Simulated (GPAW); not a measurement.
Write an ASE script for GPAW 26.7.0 that does the following.

* Task: equation of state
* Functional: C09-vdW
* Potentials or basis: GPAW PAW data sets (gpaw-data 1.2.1)
* Cutoff: 600 eV
* Basis: pw
* k mesh: 6 × 6 × 3
* Occupations: fermi-dirac, width 0.05 eV
* Spin: no spin polarisation
* Maxiter: 150
* Eos scales: [0.94, 0.96, 0.98, 1.0, 1.02, 1.04, 1.06]

The structure of SnS2 (Berndtite-2T) lies in SnS2.cif:

```cif
data_SnS2
_cell_length_a 3.63900000
_cell_length_b 3.63900000
_cell_length_c 5.86800000
_cell_angle_alpha 90.00000000
_cell_angle_beta 90.00000000
_cell_angle_gamma 120.00000000
_space_group_name_H-M_alt 'P1'
_space_group_name_Hall 'P 1'
_space_group_IT_number 1
loop_
_space_group_symop_operation_xyz
'x,y,z'
loop_
_atom_site_label
_atom_site_type_symbol
_atom_site_symmetry_multiplicity
_atom_site_Wyckoff_symbol
_atom_site_fract_x
_atom_site_fract_y
_atom_site_fract_z
_atom_site_occupancy
Sn1 Sn 1 a 0.0000000000 0.0000000000 0.0000000000 1
S1 S 1 a 0.6666666667 0.3333333333 0.7500000000 1
S2 S 1 a 0.3333333333 0.6666666667 0.2500000000 1
```

These files were run (other wordings do the same):

run.py

```python
from ase.eos import EquationOfState
from ase.io import Trajectory, read
from ase.units import GPa
from gpaw import GPAW, PW

atoms = read('SnS2.cif')

traj = Trajectory('eos.traj', 'w')
volumes, energies = [], []
for x in [0.94, 0.96, 0.98, 1.0, 1.02, 1.04, 1.06]:
    a = atoms.copy()
    a.set_cell(atoms.cell * x**(1 / 3), scale_atoms=True)
    calc = GPAW(mode=PW(600),
                xc={'name': 'C09-vdW', 'backend': 'libvdwxc'},
                kpts={'size': (6, 6, 3), 'gamma': True},
                occupations={'name': 'fermi-dirac', 'width': 0.05},
                nbands=24,
                convergence={'density': 1e-05, 'energy': 1e-05},
                maxiter=150,
                txt=f'eos-{x:.2f}.txt')
    a.calc = calc
    energies.append(a.get_potential_energy(force_consistent=True))
    volumes.append(a.get_volume())
    calc.write(f'eos-{x:.2f}.gpw')
    traj.write(a)
    print(f'{x:.2f} {volumes[-1]:10.4f} A^3 {energies[-1]:14.6f} eV', flush=True)

v0, e0, B = EquationOfState(volumes, energies, eos='birchmurnaghan').fit()
print(f'V0 = {v0:.4f} A^3, E0 = {e0:.6f} eV, B0 = {B / GPa:.2f} GPa')
```

Potentials or basis: GPAW PAW data sets (gpaw-data 1.2.1), pw.

Run with:

```bash
$ OMP_NUM_THREADS=1 python run.py
```

It gave:

```yaml
Equilibrium_volume: 22.94 Å³/atom
Bulk_modulus_at_fixed_shape_and_positions: 79 GPa
Pressure_derivative_of_the_bulk_modulus: 4.9
```

Caveat: the cell was scaled at fixed shape and fractional positions, which overstates the stiffness of a crystal with free parameters, most of all of layers and chains; the PAW data sets were made with another functional, which shifts forces and pressure a little.

Run time: 2.2 min on 1 thread of Arm Neoverse V1 (shared host), peak memory 0.33 GiB.
